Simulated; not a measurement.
Crystal: ZrO2.

```
Zr O
1.0
     5.26000    0.00000    0.00000
     0.00000    5.06800    0.00000
     0.00000    0.00000    5.07700
Zr O
4 8
Direct
  0.53000 0.73300 0.25000
  0.47000 0.26700 0.75000
  0.03000 0.26700 0.25000
  0.97000 0.73300 0.75000
  0.72900 0.46300 0.50000
  0.27100 0.53700 0.00000
  0.22900 0.53700 0.50000
  0.77100 0.46300 0.00000
  0.86100 0.93200 0.39400
  0.13900 0.06800 0.89400
  0.36100 0.06800 0.39400
  0.63900 0.93200 0.89400
```

Measurements of this composition are mostly on another form, of space group No. 14.

| Quantity | Value |
| --- | --- |
| Program | unnamed code |
| Task | relaxation of cell and atoms |
| Functional | PBE |
| Potentials or basis | built-in PAW |
| Cutoff | 420 eV (not typed: the program's choice for these potentials) |
| k mesh | 5 × 5 × 5 |
| Occupations | fermi-dirac, width 0.05 eV |
| Spin | no spin polarisation |
| Hubbard terms | Zr d U = 6.2 eV |

At the start: volume 11.28 Å³/atom.

**Question.** Where does the relaxation end?

**Answer.** It ends after 9 steps and the volume is 12.01 Å³/atom (+6.5 %); space group Pca2_1 (No. 29, to 0.05 Å).

Step by step:
| step | energy change (eV) | largest force (eV/Å) | volume (Å³) |
| --- | --- | --- | --- |
| 1 | 0.0000 | 0.3163 | 135.34 |
| 2 | -0.3048 | 0.2346 | 145.33 |
| 3 | -0.3305 | 0.1538 | 143.89 |
| 4 | -0.3409 | 0.0543 | 143.53 |
| 5 | -0.3429 | 0.0118 | 143.74 |
| 6 | -0.3430 | 0.0034 | 143.73 |
| 7 | -0.3917 | 0.0026 | 143.73 |
| 8 | -0.3907 | 0.0050 | 144.16 |
| 9 | -0.3925 | 0.0051 | 144.16 |

Final structure:
```xyz
12
Lattice="5.3645 0.0000 0.0000 0.0000 5.1703 0.0000 0.0000 0.0000 5.1975" Properties=species:S:1:pos:R:3 pbc="T T T"
Zr    2.8518    3.8005    1.2726
Zr    2.5127    1.3697    3.8713
Zr    0.1695    1.3697    1.2726
Zr    5.1950    3.8005    3.8713
O     3.9203    2.4172    2.5989
O     1.4442    2.7531    0.0002
O     1.2381    2.7531    2.5989
O     4.1264    2.4172    0.0002
O     4.6067    4.8434    2.0744
O     0.7578    0.3268    4.6731
O     1.9244    0.3268    2.0744
O     3.4401    4.8434    4.6731
```

Caveat: the plane-wave basis is chosen anew once the cell has moved, so the energies of steps on either side of that aren't comparable; the pressure holds a Pulay correction of +0.6 GPa for the finite cutoff.

Cost: the PBE+U cell relaxation behind this (12 atoms in its input) took 85 s of wall time on 4 threads of Arm Neoverse V1, with a peak memory of 0.67 GiB. Command: `dft run input.yaml --threads 4 --pin off --max-ram 11264MiB --backend cpu --events-out ev --progress --plain --runs-dir out`. The host was shared, and the program was a development build.
